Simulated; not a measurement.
**SrO (Fm-3m): relaxations under a series of pressures in Python**

How does SrO (Fm-3m) give way under pressure? Wanted for SrO (Fm-3m): relaxations under a series of pressures.

The COD entry's cell or inner coordinates are ideal or old and differ from later refinements, so a difference from it is no clean test against experiment.

Computed with an electronic-structure code through its Python package. Level of theory: DFT PBE, plane waves, PAW.

**Measured values to compare with.**

A printed reference work, data compilation reports, for a bulk crystal of SrO at 298.15 K: lattice constant a 5.1602 Å.

The results are compared with them further down.

## 1. The structure

Symmetry: Fm-3m, No. 225, cubic system. The conventional cell has a = 5.133 Å, b = 5.133 Å, c = 5.133 Å, α = 90.00°, β = 90.00°, γ = 90.00°. Around Sr (site symmetry m-3m) lie 6 O at 2.57 Å. Around O (site symmetry m-3m) lie 6 Sr at 2.57 Å.

No structure file is read: the coordinates are typed or built in the script.

## 2. The script

The input, sro.py:

```python
"""Volume and enthalpy of SrO against pressure."""

from dataclasses import dataclass
import warnings

import dft
import numpy as np
import pandas as pd


@dataclass(frozen=True)
class Options:
    ecut: int = 420


settings = Options()

def edges_and_angles(cell):
    cell = np.asarray(cell)
    a, b, c = np.linalg.norm(cell, axis=1)
    cosines = cell[1] @ cell[2] / (b * c), cell[0] @ cell[2] / (a * c), cell[0] @ cell[1] / (a * b)
    return (a, b, c, *np.degrees(np.arccos(cosines)))

warnings.simplefilter("ignore", dft.DeckWarning)

xtal = (
    dft.Lattice.fcc(5.1326)
    .space_group(225)
    .atom("Sr", [0.5, 0.0, 0.0])
    .atom("O", [0.0, 0.0, 0.0])
    .primitive()
)

calc = (
    xtal.calculation()
    .functional(dft.Functional.PBE)
    .basis(settings.ecut)
    .kpoints(6, center="gamma")
    .occupations(dft.OccupationsMethod.FIXED)
)

# H = F + PV, with 1 GPa A^3 = 1/160.21766 eV
rows = []
for pressure in [0, 10, 20, 30, 40]:
    outcome = calc.relax(cell=True, pressure=pressure, force_tolerance=0.005, max_steps=40).run(threads=1)
    cell = outcome.lattice.cell_ang
    n_atoms = len(outcome.lattice.sites)
    volume = abs(np.linalg.det(cell)) / n_atoms
    enthalpy = outcome.report["free_energy_ev"] / n_atoms + pressure * volume / 160.21766
    rows.append((pressure, volume, enthalpy, *edges_and_angles(cell)))
    print(f"{pressure} GPa done: {volume:.4f} A^3/atom")

table = pd.DataFrame(rows, columns=["P_GPa", "V_A3_atom", "H_eV_atom", "a", "b", "c", "alpha", "beta", "gamma"])
print(table.round(4).to_string(index=False))
p, v = np.array([row[0] for row in rows], float), np.array([row[1] for row in rows])
print("mean bulk modulus between rows (GPa):", np.round(-np.diff(p) / np.diff(np.log(v)), 1))
```

## 3. What the engine is handed

The engine receives this input (first run):

```yaml
crystal:
  lattice:
    bravais: fcc
    a: 5.1326
  space_group: 225
  atoms:
    - { symbol: Sr, position: [0.5, 0.0, 0.0] }
    - { symbol: O, position: [0.0, 0.0, 0.0] }
  reduce_to_primitive: true
basis:
  ecutwfc: 420.0
kpoints:
  mp_grid:
    grid: [6, 6, 6]
    shift: [0.0, 0.0, 0.0]
hamiltonian:
  xc: pbe
scf:
  occupations:
    method: fixed
relax:
  f_tol: 0.005
  max_steps: 40
  cell:
    p_target: 0.0
```

## 4. Running it

Command:

```sh
$ python sro.py
```

Log:

```text
0 GPa done: 17.5234 A^3/atom
10 GPa done: 15.9312 A^3/atom
20 GPa done: 14.8792 A^3/atom
30 GPa done: 14.0990 A^3/atom
40 GPa done: 13.4816 A^3/atom
 P_GPa  V_A3_atom  H_eV_atom      a      b      c  alpha  beta  gamma
     0    17.5234 -2057.3144 3.6733 3.6733 3.6733   60.0  60.0   60.0
    10    15.9312 -2056.2744 3.5585 3.5585 3.5585   60.0  60.0   60.0
    20    14.8792 -2055.3148 3.4784 3.4784 3.4784   60.0  60.0   60.0
    30    14.0990 -2054.4116 3.4165 3.4165 3.4165   60.0  60.0   60.0
    40    13.4816 -2053.5516 3.3659 3.3659 3.3659   60.0  60.0   60.0
mean bulk modulus between rows (GPa): [105.  146.4 185.7 223.3]
```

Run time: 9.3 s. Hardware: 1 thread of Intel Xeon 6975P-C (Granite Rapids), shared host; peak memory 0.41 GiB.

Lines on the test bed's own set-up are left out of the output.

## 5. The runs side by side

The 5 runs, in the order started:

```csv
run,pressure asked (GPa),energy from run 1 (meV/atom),final volume (Å³/atom),pressure (GPa),gap on the mesh (eV),SCF cycles in all,CPU time (s)
1,0,0.00,17.52,0.01,3.33,36,1.9
2,10,45.64,15.93,9.99,3.27,39,1.6
3,20,142.23,14.88,19.99,3.16,36,1.5
4,30,262.79,14.10,30.00,3.02,38,1.7
5,40,396.97,13.48,40.00,2.83,41,1.8
```

## 6. How the relaxation of run 1 went

Step by step:

| step | E - E(step 1) (eV/cell) | largest force component (eV/Å) | pressure (GPa) | volume (Å³) |
| --- | --- | --- | --- | --- |
| 1 | 0.0000 | 0.0000 | 3.33 | 33.80 |
| 2 | 0.0042 | 0.0000 | -2.84 | 36.18 |
| 3 | -0.0091 | 0.0000 | -0.15 | 35.05 |
| 4 | -0.0093 | 0.0000 | 0.01 | 34.98 |
| 5 | -0.0126 | 0.0000 | 0.16 | 34.98 |
| 6 | -0.0125 | 0.0000 | 0.01 | 35.05 |
| 7 | -0.0126 | 0.0000 | 0.01 | 35.05 |

Step 1 is the start. Steps 5, 7 each repeat the geometry before them on a plane-wave basis chosen anew, so the energy can jump there without any move.

Lengths and angles in the start's conventional setting:

«Before» is this run's own start.

|  | before | after | change |
| --- | --- | --- | --- |
| a (Å) | 5.133 | 5.195 | +1.2 % |
| b (Å) | 5.133 | 5.195 | +1.2 % |
| c (Å) | 5.133 | 5.195 | +1.2 % |
| volume (Å³/atom) | 16.90 | 17.52 | +3.7 % |
| shortest distance (Å) | 2.566 | 2.597 | +1.2 % |
| space group (0.01 Å) | Fm-3m | Fm-3m | same |

The run keeps the 48 symmetry operations of the start, so it could not have lowered the symmetry.

## 7. How the relaxation of run 5 went

Step by step:

```csv
step,energy from step 1 (eV/cell),largest force component (eV/Å),pressure (GPa),volume (Å³)
1,0.0000,0.0000,3.33,33.80
2,0.3573,0.0000,24.31,29.10
3,0.9371,0.0000,46.20,26.36
4,0.7469,0.0000,39.41,27.08
5,0.7630,0.0000,40.00,27.02
6,0.7680,0.0000,39.52,27.02
7,0.7812,0.0000,40.01,26.96
8,0.7813,0.0000,40.00,26.96
```

Step 1 is the start. Steps 6, 8 each repeat the geometry before them on a plane-wave basis chosen anew, so the energy can jump there without any move.

Lengths and angles in the start's conventional setting:

«Before» is this run's own start.

|  | before | after | change |
| --- | --- | --- | --- |
| a (Å) | 5.133 | 4.760 | -7.3 % |
| b (Å) | 5.133 | 4.760 | -7.3 % |
| c (Å) | 5.133 | 4.760 | -7.3 % |
| volume (Å³/atom) | 16.90 | 13.48 | -20.2 % |
| shortest distance (Å) | 2.566 | 2.380 | -7.3 % |
| space group (0.01 Å) | Fm-3m | Fm-3m | same |

Forces and stress were held to the start's 48 operations: a distortion of lower symmetry was not tested.

Under a set pressure the enthalpy E + pV is minimised, so E itself may rise.

## 8. Outcome

```
                                   quantity             value
bulk modulus between neighbouring pressures  105 to 223.3 GPa
                              runs compared                 5
                            range of energy   396.97 meV/atom
```

The crystal stiffens as it is compressed. The volume falls from 17.52 Å³ an atom at 0 GPa to 13.48 at 40 GPa, by 23.1 %. Between 0 and 10 GPa, -V dP/dV is about 105 GPa, a mean over that step. Measured lattice constant a of SrO: 5.1602 Å (298.15 K; a printed reference work, data compilation). This calculation gives 5.195 Å (+0.7 %). That is the cell relaxed with PBE, without thermal expansion or zero-point motion. In run 1, the volume grew by 3.7 % over 4 moves, and the space group stayed Fm-3m. In run 5, over 5 moves the cell shrank by 20.2 % in volume under the 40 GPa asked, and the space group stayed Fm-3m. Caveats:
- At a fixed pressure a relaxation lowers the enthalpy F + PV, while F alone can rise.
- Edges and angles that the script prints are those of the cell as typed, here a primitive one.
- Of the deposited cell: the entry's cell lengths or inner coordinates differ somewhat from later room-temperature determinations.
- Symmetry holds the cell in this phase, so another phase that may be stable under pressure is not reached.
